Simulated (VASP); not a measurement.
# AlP (F-43m) in VASP: notebook, part 2 of 3

VASP 6.6.1. The steps go on from the part before.

### 4 G0W0 quasiparticle levels, PBE

The input, POSCAR:

```
AlP
1.0
    0.0000000000      2.7255000000      2.7255000000
    2.7255000000      0.0000000000      2.7255000000
    2.7255000000      2.7255000000      0.0000000000
P Al
1 1
Direct
    0.7500000000      0.7500000000      0.7500000000
    0.0000000000      0.0000000000      0.0000000000
```

The input, INCAR.step1:

```
PREC = Accurate
ENCUT = 450
EDIFF = 1E-8
ISMEAR = 0
SIGMA = 0.01
LREAL = False
LASPH = True
NELM = 60
ALGO = Normal
LWAVE = True
LCHARG = False
GGA = PE
```

The input, INCAR.step2:

```
PREC = Accurate
ENCUT = 450
EDIFF = 1E-8
ISMEAR = 0
SIGMA = 0.01
LREAL = False
LASPH = True
NELM = 1
ALGO = Exact
LWAVE = True
LCHARG = False
GGA = PE
NBANDS = 16
LOPTICS = True
ISTART = 1
```

The input, INCAR.step3:

```
PREC = Accurate
ENCUT = 450
EDIFF = 1E-8
ISMEAR = 0
SIGMA = 0.01
LREAL = False
LASPH = True
ALGO = EVGW0
LWAVE = False
LCHARG = False
GGA = PE
NELMGW = 1
NBANDS = 16
ENCUTGW = 50
NOMEGA = 48
PRECFOCK = Fast
ISTART = 1
NBANDSGW = 12
```

The input, KPOINTS:

```
Automatic mesh
0
Gamma
  3 3 3
```

Potentials or basis: VASP PAW PBE potentials, release 64 (P_GW, Al_GW).

The run is started by

```sh
$ cat potpaw_PBE.64/P_GW/POTCAR potpaw_PBE.64/Al_GW/POTCAR > POTCAR
$ cp INCAR.step1 INCAR
$ mpirun -np 1 vasp_std > vasp.out
$ cp INCAR.step2 INCAR
$ mpirun -np 1 vasp_std > vasp.out
$ cp INCAR.step3 INCAR
$ mpirun -np 1 vasp_std > vasp.out
```

OUTCAR:

```text
PREC = Accurate
   ENCUT = 450
   EDIFF = 1E-8
   ISMEAR = 0
   LREAL = False
   LASPH = True
   GGA = PE
   NELMGW = 1
   ENCUTGW = 50
   PRECFOCK = Fast
   ISTART = 1

 Found      4 irreducible k-points:

 Following reciprocal coordinates:
            Coordinates               Weight
  0.000000  0.000000  0.000000      1.000000
  0.333333  0.000000  0.000000      8.000000
  0.333333  0.333333  0.000000      6.000000
 -0.333333  0.333333  0.000000     12.000000
   k-points           NKPTS =      4   k-points in BZ     NKDIM =     27   number of bands    NBANDS=     16
   number of dos      NEDOS =    301   number of ions     NIONS =      2
   total plane-waves  NPLWV =  21952
   dimension x,y,z NGX =    28 NGY =   28 NGZ =   28
   dimension x,y,z NGXF=    56 NGYF=   56 NGZF=   56
   ions per type =               1   1
   NGX,Y,Z   is equivalent  to a cutoff of  12.08, 12.08, 12.08 a.u.
   NGXF,Y,Z  is equivalent  to a cutoff of  24.15, 24.15, 24.15 a.u.
 SYSTEM =  unknown system
   PREC   = accura    normal or accurate (medium, high low for compatibility)
   ISTART =      1    job   : 0-new  1-cont  2-samecut
   ICHARG =      0    charge: 1-file 2-atom 10-const
   ISPIN  =      1    spin polarized calculation?
   LNONCOLLINEAR =      F non collinear calculations
   LSORBIT =      F    spin-orbit coupling
   LASPH  =      T    aspherical Exc in radial PAW
   ENCUT  =  450.0 eV  33.07 Ry    5.75 a.u.   6.67  6.67  6.67*2*pi/ulx,y,z
   NELM   =     60;   NELMIN=  2; NELMDL=  0     # of ELM steps
   EDIFF  = 0.1E-07   stopping-criterion for ELM
   LREAL  =      F    real-space projection
   EDIFFG = 0.1E-06   stopping-criterion for IOM
   NSW    =      0    number of steps for IOM
   IBRION =     -1    ionic relax: 0-MD 1-quasi-New 2-CG
   NFREE  =      0    steps in history (QN), initial steepest desc. (CG)
   ISIF   =      0    stress and relaxation
   ISYM   =      3    0-nonsym 1-usesym 2-fastsym
   POTIM  = 0.5000    time-step for ionic-motion
   TEBEG  =    0.0;   TEEND  =   0.0 temperature during run
   PSTRESS=    0.0 pullay stress
   NELECT =       8.0000    total number of electrons
   NUPDOWN=      -1.0000    fix difference up-down
   EMIN   =  10.00;   EMAX   =-10.00  energy-range for DOS
   EFERMI =   0.00;   METHOD = LEGACY
   ISMEAR =     0;   SIGMA  =   0.01  broadening in eV -4-tet -1-fermi 0-gaus
   EFERMI_NEDOS =   21; number of points for ismear=-14 and -15
   IALGO  =     38    algorithm
   IMIX   =      4    mixing-type and parameters
     AMIX     =   0.40;   BMIX     =  1.00
     AMIX_MAG =   1.60;   BMIX_MAG =  1.00
  volume/ion in A,a.u.               =      20.25       136.63
  Fermi-wavevector in a.u.,A,eV,Ry     =   0.953488  1.801831 12.369596  0.909140
  Thomas-Fermi vector in A             =   2.082148
   LORBIT       =      0    0 simple, 1 ext, 2 COOP (PROOUT), +10 PAW based schemes
   GGA     = PE    functional components
   LHFCALC =     T    Hartree Fock is set to
   PRECFOCK=fast      Normal, Fast or Accurate (Low or Medium for compatibility)
   ENCUT4O =  -1.0   cutoff for four orbital integrals eV
   NKREDX  =     1    reduce k-point grid by
   NKREDY  =     1    reduce k-point grid by
   NKREDZ  =     1    reduce k-point grid by
   AEXX    =    1.0000 exact exchange contribution
   HFSCREEN=    0.0000 screening length (either q_TF or 0.3 A-1)
   HFSCREENC=   0.0000 screening length for correlation (either q_TF or 0.3 A-1)
   ENCUTFOCK=  -1.0 apply spherical cutoff to Coloumb kernel
   IVDW    =     0    specifies the selected vdW correction
   LEPSILON=     F    determine dielectric tensor
   LRPA    =     F    only Hartree local field effects (RPA)
   LRPAFORCE           =     F    calculate RPA forces
   ENCUTGW             =  50.0    cutoff for response function in eV
   ENCUTGWSOFT         =  40.0    soft cutoff for Coulomb kernel in GW response function in eV
   ENCUTLF             =  -1.0    cutoff for local field effects
   NELMGW              =     1    number of iterations in solving QP/BSE equation
   NELMHF              =     1    number of iterations in the inner HF iteration
   NKREDLFX            =     1    NKREDLFY  =   1   NKREDLFZ  =   1
 non-spin polarized calculation
 Gauss-broadening in eV      SIGMA  =   0.01
  energy-cutoff  :      450.00
  volume of cell :       40.49
 maximum number of plane-waves:       893
 NGX is ok and might be reduce to    28
  NGX = 16; NGY = 16; NGZ = 16
   NGX = 13   NGY = 13   NGZ = 13
 maximum number of plane-waves:        34
 NGX is ok and might be reduce to    10

 QP shifts <psi_nk| G(iteration)W_0 |psi_nk>: iteration 1
 for sc-GW calculations column KS-energies equals QP-energies in previous step
 and V_xc(KS)=  KS-energies - (<T + V_ion + V_H > + <T+V_H+V_ion>^1  + <V_x>^1)

 k-point   1 :       0.0000    0.0000    0.0000
  band No.  KS-energies  QP-energies   sigma(KS)   V_xc(KS)     V^pw_x(r,r')   Z            occupation Imag(sigma)

      1      -7.5325      -7.5495     -11.0886     -11.0661     -18.3884       0.7557       2.0000       1.5338
      2       4.0186       4.2252     -11.7197     -11.9873     -14.4720       0.7718       2.0000       0.0861
      3       4.0186       4.2252     -11.7197     -11.9873     -14.4720       0.7718       2.0000       0.0861
      4       4.0186       4.2252     -11.7197     -11.9873     -14.4720       0.7718       2.0000       0.0861
      5       7.3455       8.3518      -8.8306     -10.1275      -5.2000       0.7759       0.0000      -0.0907
      6       8.5126       9.6336      -8.1999      -9.6479      -4.7204       0.7742       0.0000      -0.1032
      7       8.5126       9.6336      -8.1999      -9.6479      -4.7204       0.7742       0.0000      -0.1032
      8       8.5126       9.6336      -8.1999      -9.6479      -4.7204       0.7742       0.0000      -0.1032
      9      12.7747      14.2801      -7.9775      -9.9378      -4.1382       0.7680       0.0000      -0.1861
     10      12.7747      14.2801      -7.9775      -9.9378      -4.1382       0.7680       0.0000      -0.1861
     11      14.2953      15.1525      -6.6655      -7.7231      -2.1975       0.8106       0.0000      -0.4471
     12      16.2347      17.2300      -6.7042      -7.9861      -2.0547       0.7764       0.0000      -0.6381

 k-point   2 :       0.3333    0.0000    0.0000
  band No.  KS-energies  QP-energies   sigma(KS)   V_xc(KS)     V^pw_x(r,r')   Z            occupation Imag(sigma)

      1      -6.4231      -6.3420     -11.3253     -11.4445     -18.3317       0.6805       2.0000       1.1662
      2      -0.3697      -0.5270     -10.6793     -10.4656     -14.3445       0.7359       2.0000       0.2114
      3       3.3930       3.5279     -11.5332     -11.7084     -14.3647       0.7699       2.0000       0.0906
      4       3.3930       3.5279     -11.5332     -11.7084     -14.3647       0.7699       2.0000       0.0906
      5       7.0417       8.0355      -8.3773      -9.6493      -4.9779       0.7813       0.0000      -0.0843
      6       8.9975      10.1086      -8.0150      -9.4455      -4.4446       0.7767       0.0000      -0.1142
      7       8.9975      10.1086      -8.0150      -9.4455      -4.4446       0.7767       0.0000      -0.1142
      8      11.9581      12.9331      -8.2179      -9.5116      -3.9971       0.7537       0.0000      -0.2450
      9      13.0822      14.4208      -7.9823      -9.7322      -3.9048       0.7650       0.0000      -0.2683
     10      13.0822      14.4208      -7.9823      -9.7322      -3.9048       0.7650       0.0000      -0.2683
     11      14.3335      15.3203      -7.0628      -8.3012      -2.6728       0.7968       0.0000      -0.4191
     12      19.3092      20.8562      -7.1132      -9.1573      -2.4778       0.7568       0.0000      -0.7736

 k-point   3 :       0.3333    0.3333    0.0000
  band No.  KS-energies  QP-energies   sigma(KS)   V_xc(KS)     V^pw_x(r,r')   Z            occupation Imag(sigma)

      1      -6.0259      -5.9428     -11.4543     -11.5766     -18.3027       0.6792       2.0000       1.0512
      2      -0.0355      -0.1118     -11.0095     -10.9059     -14.6450       0.7372       2.0000       0.2010
      3       2.2577       2.2501     -11.1467     -11.1367     -14.1656       0.7585       2.0000       0.1086
      4       2.2577       2.2501     -11.1467     -11.1367     -14.1656       0.7585       2.0000       0.1086
      5       6.1650       6.9096      -7.6590      -8.6047      -4.3766       0.7874       0.0000      -0.0775
      6       7.1497       8.0353      -7.8295      -8.9580      -4.4708       0.7847       0.0000      -0.0836
      7      12.4416      13.8132      -8.5990     -10.4213      -4.4706       0.7526       0.0000      -0.2505
      8      12.4416      13.8132      -8.5990     -10.4213      -4.4706       0.7526       0.0000      -0.2505
      9      13.6936      15.1000      -8.8100     -10.6444      -4.5671       0.7667       0.0000      -0.3144
     10      14.8508      16.4361      -8.0224     -10.1043      -3.8651       0.7615       0.0000      -0.3584
     11      18.3876      19.9929      -7.8373      -9.9633      -2.9702       0.7551       0.0000      -0.7817
     12      18.3876      19.9929      -7.8373      -9.9633      -2.9702       0.7551       0.0000      -0.7817

 k-point   4 :      -0.3333    0.3333    0.0000
  band No.  KS-energies  QP-energies   sigma(KS)   V_xc(KS)     V^pw_x(r,r')   Z            occupation Imag(sigma)

      1      -5.3117      -5.1881     -11.8741     -12.0561     -18.5217       0.6791       2.0000       0.9232
      2      -0.9402      -1.1137     -10.6540     -10.4171     -14.5550       0.7324       2.0000       0.2365
      3       0.4339       0.2572     -10.3944     -10.1583     -13.5865       0.7490       2.0000       0.1617
      4       2.5228       2.5557     -11.2334     -11.2765     -14.1946       0.7617       2.0000       0.1026
      5       6.7839       7.5997      -7.7454      -8.7830      -4.3897       0.7862       0.0000      -0.0820
      6      10.4000      11.5508      -8.5574     -10.0455      -4.9274       0.7734       0.0000      -0.1496
      7      11.5511      12.7811      -8.2210      -9.8324      -4.1493       0.7633       0.0000      -0.2196
      8      11.8214      13.2006      -8.8558     -10.6622      -5.0235       0.7635       0.0000      -0.1946
      9      12.9114      14.3111      -7.9855      -9.8046      -4.0419       0.7695       0.0000      -0.2517
     10      12.9183      13.9983      -7.8879      -9.3301      -3.2712       0.7489       0.0000      -0.3306
     11      19.2473      20.6943      -6.8728      -8.7317      -2.4092       0.7784       0.0000      -0.7551
     12      19.7016      21.1231      -6.9180      -8.7127      -2.3057       0.7921       0.0000      -0.8720
```

It took 16 s on 1 thread of Intel Xeon Platinum 8259CL at 2.50GHz (Skylake/Cascade Lake), shared host; peak memory 0.24 GiB.

The run converged, but some of its settings lie outside the range that counts as converged, so its numbers aren't taken as properties of the crystal.

Results:

| Quantity | Value |
| --- | --- |
| Band gap on the k mesh, mean-field level | 2.15 eV, indirect (least direct gap 3.33 eV) |
| Quasiparticle gap | 2.68 eV |
| Least direct quasiparticle gap | 4.13 eV |

Caveat: the k mesh is coarse (spacing up to 0.67 Å⁻¹), so the values aren't converged; bands, screening cutoff and mesh are small and nothing is extrapolated, so the quasiparticle values aren't converged; an odd mesh through Γ misses points on the zone boundary, where band edges often lie.

(Continued in part 3 of 3.)
